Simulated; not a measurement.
Crystal: Ga2O3.

```
Ga O
1.0
     2.58793    1.46547    4.36517
    -2.35919    1.54186    4.21337
     0.18053   -3.38036    4.40910
Ga O
4 6
Direct
  0.32497 0.37031 0.35198
  0.14725 0.14440 0.13974
  0.64084 0.65814 0.63337
  0.84656 0.85934 0.85638
  0.55723 0.95958 0.24782
  0.24925 0.55421 0.94763
  0.95847 0.24755 0.54997
  0.44957 0.04090 0.75391
  0.74629 0.43623 0.08054
  0.07956 0.72935 0.43867
```

| Quantity | Value |
| --- | --- |
| Program | unnamed code |
| Task | relaxation of cell and atoms |
| Functional | r2SCAN |
| Potentials or basis | built-in PAW |
| Cutoff | 500 eV (not typed: the program's choice for these potentials) |
| k mesh | 7 × 7 × 6 |
| Occupations | fermi-dirac, width 0.05 eV |
| Spin | no spin polarisation |

At the start: volume 10.44 Å³/atom.

Q: How do energy, volume and symmetry change on relaxing?

A: It ends after 8 steps and the volume is 9.64 Å³/atom (-7.7 %); space group R-3c (No. 167, to 0.05 Å).

The path:
```
step  energy change (eV)  largest force (eV/Å)  volume (Å³)
   1              0.0000                4.8452       104.41
   2             -1.3550                2.9676       101.36
   3             -2.2029                1.0799        97.73
   4             -2.3289                0.0817        96.48
   5             -2.3315                0.0037        96.40
   6             -2.3259                0.0034        96.40
   7             -2.3259                0.0002        96.41
   8             -2.3259                0.0002        96.41
```

Final structure:
```
Ga O
1.0
     2.49226    1.43893    4.48057
    -2.49230    1.43894    4.48056
    -0.00001   -2.87783    4.48058
Ga O
4 6
Cartesian
  0.0000 0.0000 4.7772
  0.0000 0.0000 1.9437
  0.0000 0.0000 8.6645
  -0.0001 0.0000 11.4980
  -0.9789 1.4390 7.8410
  -0.7567 -1.5671 7.8410
  1.7355 0.1283 7.8410
  0.9788 -1.4389 5.6007
  0.7567 1.5672 5.6007
  -1.7356 -0.1282 5.6007
```

Caveat: the plane-wave basis is chosen anew once the cell has moved, so the energies of steps on either side of that aren't comparable; the PAW data sets come from PBE, with cores solved anew for the run's functional, which leaves a small shift of forces and pressure.

Run time: the r2SCAN cell relaxation behind this (10 atoms in its input) needed 4.1 min of wall time on 4 threads of Intel Xeon Platinum 8375C (Ice Lake), with a peak memory of 1.3 GiB. Launch command: `dft run input.yaml --threads 4 --pin off --max-ram 11264MiB --backend cpu --events-out ev --progress --plain --runs-dir out`. The host was shared, so the time is rough. The program was a development build.
